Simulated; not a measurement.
ScGa3:

```
CELL_PARAMETERS angstrom
4.09500 0.00000 0.00000
0.00000 4.09500 0.00000
0.00000 0.00000 4.09500
ATOMIC_POSITIONS crystal
Ga 0.50000 0.50000 0.00000
Ga 0.50000 0.00000 0.50000
Ga 0.00000 0.50000 0.50000
Sc 0.00000 0.00000 0.00000
```

* Program: an electronic-structure code
* Task: relaxation of cell and atoms
* Functional: PBEsol
* Dispersion: D4
* Potentials or basis: built-in PAW
* Cutoff: 420 eV (not typed: the program's choice for these potentials)
* k mesh: 7 × 7 × 7
* Occupations: fermi-dirac, width 0.05 eV
* Spin: no spin polarisation

At the start: volume 17.17 Å³/atom.

Q: How do energy, volume and symmetry change on relaxing?

A: It ends after 5 steps and the volume is 16.03 Å³/atom (-6.6 %); space group Pm-3m (No. 221, to 0.05 Å).

The path:
| step | energy change (eV) | largest force (eV/Å) | volume (Å³) |
| --- | --- | --- | --- |
| 1 | 0.0000 | 0.0000 | 68.67 |
| 2 | -0.0608 | 0.0000 | 62.09 |
| 3 | -0.0787 | 0.0000 | 64.45 |
| 4 | -0.0793 | 0.0000 | 64.13 |
| 5 | -0.0780 | 0.0000 | 64.13 |

Final structure:
```xyz
4
Lattice="4.0027 0.0000 0.0000 0.0000 4.0027 0.0000 0.0000 0.0000 4.0027" Properties=species:S:1:pos:R:3 pbc="T T T"
Ga    2.0014    2.0014    0.0000
Ga    2.0014    0.0000    2.0014
Ga    0.0000    2.0014    2.0014
Sc    0.0000    0.0000    0.0000
```

Caveat: the plane-wave basis is chosen anew once the cell has moved, so the energies of steps on either side of that aren't comparable; the PAW data sets come from PBE, with cores solved anew for the run's functional, which leaves a small shift of forces and pressure.

Time and hardware: the PBEsol+D4 cell relaxation behind this (4 atoms in its input) took 2.5 s of wall time on 2 threads of AMD EPYC 9R45 (Zen 5), with a peak memory of 0.45 GiB. Command: `dft run input.yaml --threads 2 --pin off --max-ram 5632MiB --backend cpu --events-out ev --progress --plain --runs-dir out`. The host was shared, so the time is rough. The program was a development build.
